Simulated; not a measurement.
# TiRh (P4/mmm): reference runs

How does TiRh come out in PBE? The cell is run as given and disturbed.

All numbers are computed with an electronic-structure code; they aren't measurements. Logs are shortened: lines on timing, memory, paths and dates and some standing lists are left out, and cuts for length are marked.

## Step 1: The crystal as given

Symmetry: P4/mmm, No. 123, tetragonal system. Conventional cell: a = 2.988 Å, b = 2.988 Å, c = 3.350 Å, α = 90.00°, β = 90.00°, γ = 90.00°. Rh (site symmetry 4/mmm) is surrounded by 8 Ti at 2.70 Å and 4 Rh at 2.99 Å. Ti (site symmetry 4/mmm) is surrounded by 8 Rh at 2.70 Å and 4 Ti at 2.99 Å.

## Step 2: Single point, PBE

The input, input.yaml:

```yaml
crystal:
  lattice:
    - [2.988, 0.0, 0.0]
    - [0.0, 2.988, 0.0]
    - [0.0, 0.0, 3.35]
  atoms:
    - { symbol: Rh, position: [0.0, 0.0, 0.0] }
    - { symbol: Ti, position: [0.5, 0.5, 0.5] }
kpoints:
  mp_grid: { grid: [9, 9, 8] }
scf:
  occupations: { method: fermi_dirac, width: 0.05 }
hamiltonian:
  xc: pbe
  pseudopotentials: { kind: all_electron, lapw: { basis_error: 0.001 } }
output:
  forces: true
  stress: true
  eigenvalues: true
  populations: true
```

Potentials or basis: all-electron LAPW, scalar-relativistic.

The run is started by

```sh
dft run input.yaml --threads 1 --pin off --max-ram 3072MiB --backend cpu --events-out ev --progress --plain --runs-dir out
```

Standard output:

```text
Warning: RAYON_NUM_THREADS=1 ignored (pool sized by the plan → 1); use --threads N
Rh: projections on atomic orbitals take those of the free atom 1s2 2s2 2p6 3s2 3p6 3d10 4s2 4p6 4d8 5s1, of charge +0.00 (hamiltonian.pseudopotentials.projection_atoms)
Ti: projections on atomic orbitals take those of the free atom 1s2 2s2 2p6 3s2 3p6 3d2 4s2, of charge +0.00 (hamiltonian.pseudopotentials.projection_atoms)
LAPW: plane waves up to 8.320 Å⁻¹, error target 1.0e-3 eV per atom; small_component_spin mean_spin; Ti in spheres of 1.322 Å, 12 of its electrons in bands, Dirac shells []; Rh in spheres of 1.374 Å, 27 of its electrons in bands, Dirac shells [] (how accurate: hamiltonian.pseudopotentials.lapw.basis_error, Limitations)
Engine: dft, x86_64-unknown-linux-gnu
Pseudopotentials: kind: all_electron
Pseudopotential: Rh, LAPW, valence charge 27, lapw/all_electron/scalar/gaussian/Rh, Koelling and Harmon's equation, gaussian nucleus
Pseudopotential: Ti, LAPW, valence charge 12, lapw/all_electron/scalar/gaussian/Ti, Koelling and Harmon's equation, gaussian nucleus
Functional definition: PBE
  parameter kappa = 0.804
  parameter beta = 0.06672455060314922
  exchange = pbe_x(kappa = kappa, mu = beta*pi^2/3)
  correlation = pbe_c(beta = beta)
Crystal: 2 atoms, lattice volume = 29.909 Å³
Basis set: ecut = 263.7629969904857 eV, 277 PW (Γ), exchange–correlation at level 2
Bands: 24, of which v1, the nominal top of the filled ones, is band 20 counted from 1 (19 counted from 0)
Symmetry: 16 space group operations
Space group: P4/mmm (ITA 123), of the structure as read, at distance tolerance 3.1e-5 Å
k-points: 75 of 648
Non-local potential: Rh, projectors of the file, none
Non-local potential: Ti, projectors of the file, none
Initial density: superposition of atomic densities (chi_scale 0.1, normalization cell, long waves kept (reshape's long-wave potential 0.00 eV rms))
Initial wavefunctions: plane waves of lowest kinetic energy (no species holds an atomic orbital)
Functional: x = pbe(κ = 0.804, μ = 0.2195149727645171), c = pbe(β = 0.06672455060314922)
iter 1 solved again at ethr=2.35e-3 eV; its pass at ethr=1.00e-1 eV (dr2=9.17e-1 eV) is discarded
SCF iter   1: F=—  HF=-153423.111538 eV  |F-HF|=—  |Δ(HF+E_count)|=         —  Δρ=5.16e-2  dr2=9.19e-1  ethr=2.35e-3  ⟨swp⟩=2.0  Hψ=12155  notcnv=0
preconditioner: auto → Kerker (q_TF=auto, 2.852 Å⁻¹)  [metal: Δε(μ)=0.004 eV  Ē_g=4.744 eV  σ=0.050 eV  W_gap=0.02  n_scr=14 (ndim 8)  ℏωp=24.5 eV  f_vac=0.000  D(μ)=2.83/eV (n_scr^D=28)]
SCF iter   2: F=—  HF=-153424.124931 eV  |F-HF|=—  |Δ(HF+E_count)|=    1.01e0  Δρ=8.80e-2  dr2=4.30e0  ethr=2.35e-3  ⟨swp⟩=2.4  Hψ=5382  notcnv=0  recentre
iter 3 solved again at ethr=1.85e-4 eV; its pass at ethr=2.35e-3 eV (dr2=7.21e-2 eV) is discarded
SCF iter   3: F=—  HF=-153422.200652 eV  |F-HF|=—  |Δ(HF+E_count)|=    1.92e0  Δρ=1.82e-2  dr2=7.22e-2  ethr=1.85e-4  ⟨swp⟩=2.0  Hψ=9113  notcnv=0
SCF iter   4: F=—  HF=-153422.115907 eV  |F-HF|=—  |Δ(HF+E_count)|=         —  Δρ=6.69e-3  dr2=1.27e-2  ethr=1.85e-4  ⟨swp⟩=2.0  Hψ=5691  notcnv=0
the basis was enlarged: its passes take 724.6 KiB over the memory plan, 1 of 1 planned eigensolver slots
SCF iter   5: F=—  HF=-153422.116043 eV  |F-HF|=—  |Δ(HF+E_count)|=   1.36e-4  Δρ=3.39e-3  dr2=4.83e-3  ethr=3.25e-5  ⟨swp⟩=2.0  Hψ=5423  notcnv=0
SCF iter   6: F=—  HF=-153422.115309 eV  |F-HF|=—  |Δ(HF+E_count)|=   7.34e-4  Δρ=1.14e-3  dr2=4.51e-4  ethr=1.24e-5  ⟨swp⟩=2.0  Hψ=5415  notcnv=0
SCF iter   7: F=—  HF=-153422.115372 eV  |F-HF|=—  |Δ(HF+E_count)|=   6.30e-5  Δρ=2.63e-4  dr2=1.77e-5  ethr=1.16e-6  ⟨swp⟩=2.0  Hψ=5423  notcnv=0
SCF iter   8: F=—  HF=-153422.115364 eV  |F-HF|=—  |Δ(HF+E_count)|=   8.35e-6  Δρ=1.50e-4  dr2=1.02e-5  ethr=4.53e-8  ⟨swp⟩=2.0  Hψ=5422  notcnv=0
SCF iter   9: F=—  HF=-153422.115363 eV  |F-HF|=—  |Δ(HF+E_count)|=   1.00e-6  Δρ=4.30e-5  dr2=4.31e-7  ethr=2.62e-8  ⟨swp⟩=2.0  Hψ=5422  notcnv=0
SCF iter  10: F=—  HF=-153422.115363 eV  |F-HF|=—  |Δ(HF+E_count)|=   5.73e-8  Δρ=1.97e-5  dr2=1.92e-7  ethr=1.10e-9  ⟨swp⟩=2.0  Hψ=5422  notcnv=0
SCF iter  11: F=—  HF=-153422.115363 eV  |F-HF|=—  |Δ(HF+E_count)|=   6.93e-9  Δρ=1.44e-5  dr2=1.14e-7  ethr=4.93e-10  ⟨swp⟩=2.0  Hψ=5422  notcnv=0
SCF iter  12: F=-153422.115363 eV  HF=-153422.115363 eV  |F-HF|=1.85e-8  |Δ(HF+E_count)|=   1.71e-8  Δρ=4.30e-6  dr2=1.16e-8  ethr=2.91e-10  ⟨swp⟩=2.0  Hψ=5422  notcnv=0
SCF 1 converged in 12 iterations: F = -153422.115363 eV  dr2 = 1.16e-8
SCF converged after 12 iterations
Free energy (F): -153422.115363 eV
Harris-Foulkes:  -153422.115363 eV  (|F-HF|=1.85e-8)
Internal energy: -153422.094488 eV  (E = F + TS)
E sigma→0 (E₀):  -153422.104925 eV
Entropy (-TS):   -0.020875 eV (-10.438 meV/atom)
Fermi energy:    19.707335 eV
--- Per-component energies (eV) ---
  E_band       = -2996.560026
  E_kinetic    = 159079.127293
  E_xc         = -4929.177496
  E_electrostatic = -307572.044285  (all electrons and nuclei)
  E_smearing   = -0.020875  (= −TS)
  E_closure    = 0.000000  (closes the sum)
  E_atoms      = -153406.647636  (free atoms, spherical and without spin; not in F)
  Σ components = -153422.115363   (vs F -153422.115363, Δ=0.00e0)
  Basis errors (estimates in eV, not in F): energy 2.0e-4 per atom: plane waves 1.6e-4 (8.4e-5 summed), levels above the bands 1.3e-22, relativity 3.2e-8, radial functions 3.5e-5, core shells 3.4e-7; eigenvalues (radial functions only) 2.2e-6; not estimated: angular momenta, meshes, grids; target (lapw.basis_error) 1.0e-3; muffin-tin radii Ti 1.322 Å, Rh 1.374 Å
--- Forces (eV/Å), atoms counted from 1 ---
  atom   1  Rh    -0.00000000     0.00000000     0.00000000
  atom   2  Ti     0.00000000     0.00000000     0.00000000
  max |Σ_I F_I| component: 6.90e-31 eV/Å
--- Stress (GPa, compression-positive) ---
       -0.398525       0.000000       0.000000
        0.000000      -0.398525       0.000000
        0.000000       0.000000       2.374658
  P = ⅓ Tr σ = 0.5259 GPa (5.259 kbar)
--- Band table (eV; the first three rows and the last of 75) ---
  k-point 0: bands = ["-277.2808", "-277.2805", "-277.2661", "-277.2661", "-277.2452", "-59.1388", "-37.7395", "-27.0008", "-26.9828", "-26.9828", "-13.9359", "-13.8405", "-13.8405", "12.3003", "14.5372", "14.6554", "17.2836", "17.2836", "17.9473", "20.0330", "20.9353", "22.2212", "22.3244", "22.3244"]
  k-point 1: bands = ["-277.2808", "-277.2805", "-277.2661", "-277.2661", "-277.2452", "-59.1385", "-37.7390", "-27.0047", "-26.9822", "-26.9822", "-13.9525", "-13.8409", "-13.8409", "12.5590", "14.6894", "14.7595", "17.3003", "17.3003", "17.9992", "19.8309", "20.8921", "21.9960", "21.9960", "22.1359"]
  k-point 2: bands = ["-277.2808", "-277.2805", "-277.2661", "-277.2661", "-277.2452", "-59.1378", "-37.7379", "-27.0139", "-26.9806", "-26.9806", "-13.9924", "-13.8419", "-13.8419", "13.2762", "15.0445", "15.0882", "17.3515", "17.3515", "18.1331", "19.3172", "20.6585", "21.3112", "21.3112", "21.9222"]
  k-point 74: bands = ["-277.2808", "-277.2805", "-277.2661", "-277.2661", "-277.2452", "-59.1186", "-37.6760", "-27.0950", "-27.0945", "-27.0095", "-14.0839", "-14.0829", "-13.9866", "15.5080", "15.8200", "15.8889", "17.7786", "17.9320", "18.0322", "18.7128", "19.4987", "21.9095", "22.3991", "27.4328"]
--- Löwdin populations: 2 sites ---
  site symbol       q [e]
     0     Rh     45.1492
     1     Ti     21.6345
  spilling = 0.003228 (of n_electrons = 67.000000)
```

Run time: 11 s. Hardware: 1 thread of Intel Xeon 6975P-C (Granite Rapids), shared host; peak memory 0.44 GiB.

Results:

- Free energy: -153422.1154 eV
- Pressure: 0.5 GPa
- Band gap on the k mesh: none (metal or under the smearing width)

Stress tensor (GPa, compression positive):
```
-0.40  0.00  0.00
 0.00 -0.40  0.00
 0.00  0.00  2.37
```

## Step 3: Single point, PBE (atoms moved at random, drawn with an rms of 0.05 Å)

Edit input.yaml of step 2 so:

```diff
@@ -6,4 +6,4 @@
   atoms:
-    - { symbol: Rh, position: [0.0, 0.0, 0.0] }
-    - { symbol: Ti, position: [0.5, 0.5, 0.5] }
+    - { symbol: Rh, position: [-0.006673, 0.000128, 0.008628] }
+    - { symbol: Ti, position: [0.488191, 0.5009, 0.508975] }
 kpoints:
```

Potentials or basis: all-electron LAPW, scalar-relativistic.

The run is started by

```sh
dft run input.yaml --threads 1 --pin off --max-ram 3072MiB --backend cpu --events-out ev --progress --plain --runs-dir out
```

It took 69 s on 1 thread of Intel Xeon 6975P-C (Granite Rapids), shared host; peak memory 0.81 GiB.

It converged, with:

```
Free energy            : -153422.1149 eV
Pressure               : 0.5 GPa
Largest force          : 0.061 eV/Å
Band gap on the k mesh : none (metal or under the smearing width)
```

Forces on the atoms (eV/Å):
```
Rh  -0.061  0.009  0.005
Ti   0.061 -0.009 -0.005
```

Stress tensor (GPa, compression positive):
```
-0.40  0.00  0.00
 0.00 -0.38  0.00
 0.00  0.00  2.39
```

Levels at points of the mesh, in eV from the Fermi level:
```tsv
k point	band 17	band 18	band 19	band 20	band 21	band 22
(0.00, 0.00, 0.00)	-2.42	-2.42	-1.76	0.32	1.23	2.51
(0.00, 0.00, -0.50)	-2.25	-2.25	-1.36	-1.24	-0.43	0.77
```
